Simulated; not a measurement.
## GaN (F-43m), a vibration from a frozen displacement

Computed with DFT r2SCAN, scalar-relativistic, plane waves, PAW. Cutoff 500 eV, Γ-centred 10×10×10 k-points, Gaussian smearing of 0.2 eV. No spin polarisation. Energies are free energies at this smearing, counted from the undisturbed cell; pressure is positive in compression.

Zero of the scan (as given, not relaxed at this level; it stands at -1.2 GPa; this zinc-blende form isn't the usual structure):

```xyz
2
Lattice="0.0000 2.2535 2.2535 2.2535 0.0000 2.2535 2.2535 2.2535 0.0000" Properties=species:S:1:pos:R:3 pbc="T T T"
Ga    0.0000    0.0000    0.0000
N     3.3803    3.3803    3.3803
```

Every Ga atom is moved by x along the Cartesian unit vector (-0.577, -0.577, -0.577); the cell and all other atoms stay fixed. The cell's volume is 22.89 Å³; the moved atoms weigh 69.723 u together and the others 14.007 u.

| x (Å) | ΔE (meV/cell) | total force on the moved atoms along the move (eV/Å) | pressure (GPa) |
| --- | --- | --- | --- |
| -0.3000 | 336.17 | 1.6387 | 4.1080 |
| -0.2250 | 216.06 | 1.5398 | 2.2815 |
| -0.1500 | 109.46 | 1.2699 | 0.5959 |
| -0.0750 | 31.13 | 0.7770 | -0.6706 |
| 0.0000 | 0.00 | 0.0000 | -1.1789 |
| 0.0750 | 40.08 | -1.1359 | -0.5232 |
| 0.1500 | 181.84 | -2.7309 | 1.7829 |
| 0.2250 | 464.70 | -4.9268 | 6.3290 |
| 0.2625 | 674.75 | -6.3118 | 9.6629 |
| 0.3000 | 941.03 | -7.9323 | 13.8448 |

Problem. What frequency belongs to this motion?

Solution. The force constant is k = −dF/dx = 12.753 eV/Å², from the parabola through x = -0.0750, 0 and 0.0750. In every cell the moved atoms swing against the rest, so the mass is μ = m₁m₂/(m₁ + m₂) = 11.664 u, and ν̃ = 521.5 cm⁻¹ × √(|k|/μ) = 545 cm⁻¹, at this cell's pressure of -1.2 GPa. To first order in x, and within 1 %, the force on every atom lies along the move and, within each of the two groups, in proportion to the atom's mass, so this is itself a mode at the zone centre of this cell, taken without macroscopic field (the transverse frequency in a polar insulator).

Problem. How far does the harmonic law reach?

Solution. At x = -0.300 Å, kx²/2 = 573.86 meV against the computed 336.17 meV (-41.4 %): the well softens in this direction at large amplitude.

Cost: 10 runs of about 0.73 core-minutes in all, on Intel Xeon Platinum 8488C (Sapphire Rapids) (shared hosts).

The well is strongly lopsided: at 0.3000 Å the energy is 941.03 meV on the positive side but only 336.17 meV on the negative. Positive x drives Ga head-on into one N neighbour, compressing a single bond where short-range repulsion rises steeply. Negative x stretches that bond and moves Ga towards the open space between the other three. Without inversion symmetry, the tetrahedral site allows this cubic term, which is largest along the bond axis and vanishes along the cube axes, although the harmonic frequency is the same in every direction. The softening is therefore one-sided; the mean of the two outermost energies lies above the harmonic value, so the even part of the potential hardens.

The pressure rises with displacement either way, which implies that the mode stiffens on compression. As the cell is under slight tension, 545 cm⁻¹ is probably a little below the value at this method's own equilibrium volume. The thermal shift and linewidth don't follow from this scan, since they also depend on coupling to other phonons.
